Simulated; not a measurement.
## SrLi2GeS4 (I-42m), random displacements

All numbers below come from an electronic-structure code, DFT PBEsol, scalar-relativistic, plane waves, PAW. The runs took a 420 eV cutoff, a Γ-centred 6×6×6 mesh and Gaussian smearing (0.05 eV). No spin polarisation. Energies are free energies at this smearing, counted from the undisturbed cell; pressure is positive in compression.

The starting cell (as given, not relaxed at this level):

```xyz
8
Lattice="-3.2710 3.2710 3.8755 3.2710 -3.2710 3.8755 3.2710 3.2710 -3.8755" Properties=species:S:1:pos:R:3 pbc="T T T"
Li    0.0000    3.2710    1.9378
Li    3.2710    0.0000    1.9378
Sr    0.0000    0.0000    0.0000
Ge    0.0000    0.0000    3.8755
S     1.2799   -1.2799    2.6175
S     1.9911    1.9911    1.2580
S    -1.2799    1.2799    2.6175
S     1.2799    1.2799    5.1335
```

The atoms are displaced (Å, in the unstrained cell):

```csv
atom,ux,uy,uz
Li1,-0.231,0.119,-0.079
Li2,-0.012,-0.151,0.125
Sr3,0.554,-0.320,0.523
Ge4,-0.286,0.379,-0.091
S5,-0.247,0.109,-0.206
S6,-0.135,-0.505,-0.235
S7,0.245,0.182,-0.163
S8,0.113,0.187,0.127
```

The cell is not strained.

Q: What are the energy change, the stress and the forces?

A: ΔE = 983.3 meV/atom; stress (xx, yy, zz, yz, xz, xy; compression positive) (8.37, 14.18, 23.61, -12.30, 9.12, -2.38) GPa; gap on the mesh 0.91 eV.
```
atom Fx (eV/Å) Fy Fz
 Li1       0.97   0.14    0.19
 Li2       0.03   0.33    0.18
 Sr3      -6.21   0.80  -11.04
 Ge4       4.90  -6.10    6.66
  S5       2.84  -4.14    9.86
  S6       3.86   6.30    0.49
  S7      -4.62   3.70   -4.97
  S8      -1.78  -1.03   -1.36
```

Cost: 1 run of about 2.5 core-minutes, on Arm Neoverse N1 (shared hosts).